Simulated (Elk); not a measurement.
Crystal: Cl.

```
Cl
1.0
     3.14500   -2.25000    0.00000
     3.14500    2.25000    0.00000
     0.00000    0.00000    8.21000
Cl
4
Cartesian
  3.1450 0.5850 3.2840
  3.1450 1.6650 7.3890
  3.1450 -0.5850 4.9260
  3.1450 -1.6650 0.8210
```

Base run:

- Program: Elk 11.2.3 (patched build)
- Functional: TB-mBJ
- Potentials or basis: APW+lo
- rgkmax: 8
- k mesh: 7 × 7 × 4
- Occupations: fermi-dirac, width 0.05 eV
- Spin: no spin polarisation

Its results: band gap on the k mesh 3.88 eV, indirect (least direct gap 3.93 eV).

The run is repeated on the same cell with these changes: functional from TB-mBJ to PBE. What comes out?

Band gap on the k mesh 2.48 eV, indirect (least direct gap 2.54 eV).

Caveats: some core charge leaks from the spheres; this is a model potential without an energy functional, so only levels have meaning (some runs).

Wall times with 4 atoms in the input: PBE band structure, 3.6 min; TB-mBJ band structure, 7 min. They ran on 8 threads of Intel Xeon at 2.5 GHz (Skylake/Cascade Lake). Each time covers all that its run computed. The hosts were shared with other jobs, which can slow a run.
